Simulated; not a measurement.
# Structure search: one TiSeS candidate

All numbers below come from DFT PBE, scalar-relativistic, plane waves, PAW. Cutoff 420 eV, Gaussian smearing, Γ-centred meshes. Cell and atoms relax first on a coarse mesh and then on a finer one. In between, the cell is made exact in the group found at 0.06 Å. In metals the finer mesh still leaves noise of several meV/atom or more. The steps can't lower the symmetry of their start. Collinear spin, starting moments Ti 1.0 (×2) μB.

The cell of TiSeS is invented: random cell by space group and Wyckoff sites (P6_3/mmc, No. 194). Its size is a rough estimate.

```cif
data_structure
_symmetry_space_group_name_H-M 'P 1'
_symmetry_Int_Tables_number 1
_cell_length_a 4.5019
_cell_length_b 4.5019
_cell_length_c 7.5901
_cell_angle_alpha 90.000
_cell_angle_beta 90.000
_cell_angle_gamma 120.000
_cell_volume 133.22
loop_
_atom_site_label
_atom_site_type_symbol
_atom_site_fract_x
_atom_site_fract_y
_atom_site_fract_z
_atom_site_occupancy
Ti1 Ti 0.33333 0.66667 0.25000 1
Ti2 Ti 0.66667 0.33333 0.75000 1
Se1 Se 0.00000 0.00000 0.00000 1
Se2 Se 0.00000 0.00000 0.50000 1
S1 S 0.00000 0.00000 0.25000 1
S2 S 0.00000 0.00000 0.75000 1
```

Energies over the elements count from the elements' standard structures at the same level, with no fitted energy shifts.

Problem. Which structure results?

Solution. The symmetry stays P6_3/mmc (No. 194). The volume per atom grows by 7.4 %, from 22.2 to 23.9 Å³. The shortest distance goes from 1.90 Å (Se–S) to 2.32 Å (Ti–S). The ratio c/a of the conventional cell changes by a factor of 1.51. The energy falls by about 2.1 eV/atom (the start's value is from the coarse mesh). Conventional cell: a = 4.022 Å, c = 10.218 Å. Around Ti lie 3 S at 2.32 Å and 6 Se at 3.45 Å; Se has 2 S at 2.55 Å; S has 3 Ti at 2.32 Å and 2 Se at 2.55 Å.

Space group P6_3/mmc (No. 194). a = 4.022 Å, b = 4.022 Å, c = 10.218 Å, α = 90.00°, β = 90.00°, γ = 120.00°
| atom | site | symmetry | x | y | z |
| --- | --- | --- | --- | --- | --- |
| Ti | 2c | -6m2 | 0.3333 | 0.6667 | 0.2500 |
| Se | 2a | -3m. | 0.0000 | 0.0000 | 0.0000 |
| S | 2b | -6m2 | 0.0000 | 0.0000 | 0.2500 |

Problem. How does it come out in energy, and is it a metal?

Solution.

| Property | Result |
| --- | --- |
| Formation energy | −0.21 eV/atom |
| Gap on the 12×12×4 mesh of the 6-atom cell | 0 eV (a metal) |
| Net moment per atom | 0.27 μB |
| Moment by site | Ti 0.7 (×2) μB |

The last run used collinear spin and Gaussian smearing of 0.10 eV. The reference forms of S and Se are held partly by dispersion forces, which this level lacks. The magnetic state reached may not be the lowest. A structure relaxed within its symmetry needn't be a true minimum. In all, the 3 runs took 6.7 min on 1 thread of Intel(R) Xeon(R) Processor @ 2.70GHz, with other jobs on the host. Another cell of TiSeS relaxed alike but without spin, in P3m1 (a Materials Project cell), lies 1.01 eV/atom lower, so this cell isn't the stable form at this level. Site moments count only spheres around the atoms; the net moment includes the space between them.
